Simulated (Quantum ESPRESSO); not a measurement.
Runs of Quantum ESPRESSO 7.5 on SrC2. It takes space group I4/mmm (No. 139, tetragonal). The conventional cell has a = 4.114 Å, b = 4.114 Å, c = 6.766 Å, α = 90.00°, β = 90.00°, γ = 90.00°. Sr (site symmetry 4/mmm) is surrounded by 10 C at 2.79 to 2.97 Å. Around C (site symmetry 4mm) lie 1 C at 1.19 Å. 

```tsv
task	level	potentials or basis	k mesh	form of the LDA correlation	gap on the mesh (eV)	pressure (GPa)	largest force (eV/Å)
single point	PBEsol	GBRV 1.5 PBEsol	9 × 9 × 9	-	1.84	5.5	7.14
band structure	LDA	GBRV 1.5 LDA	9 × 9 × 9	PZ81	(a)	2.8	6.36
dielectric tensor	LDA	GBRV 1.5 LDA	6 × 6 × 6, shifted	PZ81	-	2.8	6.36
dielectric tensor	PBEsol	GBRV 1.5 PBEsol	6 × 6 × 6, shifted	-	-	5.5	7.14
```

Alike in all rows: no spin polarisation; cell as given; cutoff (eV) 612; smearing fermi-dirac 0.05 eV.

Q: Fill in the values left out.

A: (a) 1.83.

Caveats: forces of over 1 eV/Å show positions far from the minimum, so gaps and moduli don't describe the material at rest; an odd mesh through Γ misses points on the zone boundary, where band edges often lie (some runs); the cell is more than 3 GPa from zero pressure, which shifts response properties (some runs).

A k mesh can miss the band edges, and the runs leave out spin-orbit coupling on Sr.

Not every run made on this cell is shown here.

Run times: 4 timed runs behind this (inputs of 3 atoms) took 22 s to 5.9 min of wall time each, on 1 to 2 threads or MPI ranks of various Arm Neoverse and Intel Xeon processors. For example: PBEsol single point, 22 s on 2 MPI ranks; LDA band structure, 44 s on 2 MPI ranks. The times give a sense of scale, and aren't a controlled comparison. The hosts were shared with other jobs.
